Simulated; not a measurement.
## CsH: the effect of functional

The system is CsH.

```
Cs H
1.0
     0.00000    3.14491    3.14491
     3.14491    0.00000    3.14491
     3.14491    3.14491    0.00000
Cs H
1 1
Direct
  0.00000 0.00000 0.00000
  0.50000 0.50000 0.50000
```

The cell isn't the ideal one: volume scaled by 0.96.

Alike in all runs:

```yaml
Program: an electronic-structure code
Task: single point
Potentials_or_basis: all-electron LAPW, scalar-relativistic
Basis_error_allowed: 0.001 eV/atom
k_mesh: 7 × 7 × 7
Occupations: fermi-dirac, width 0.05 eV
Spin: no spin polarisation
```

```tsv
functional	cutoff	gap on the mesh (eV)	pressure (GPa)
LDA	101 eV (chosen from the basis error)	?	?
PBEsol	101 eV (chosen from the basis error)	2.36	-0.2
r2SCAN	102 eV (chosen from the basis error)	2.87	0.4
```

Problem. What does the run with functional LDA give?

Solution. gap on the mesh 2.19 eV; pressure -0.9 GPa.

Caveats: spin-orbit coupling is left out, which moves the levels of the heavy elements; an odd mesh through Γ misses points on the zone boundary, where band edges often lie.

Runs at the PBE level aren't shown here.

Wall-clock times with 2 atoms in the input: LDA single point, 2.1 s; PBEsol single point, 2.5 s; r2SCAN single point, 3.2 s. They ran on one thread of AMD EPYC 7R43 (Zen 3). The times give a sense of scale, and aren't a controlled comparison. The hosts were shared, so the times are rough. The program was a development build.
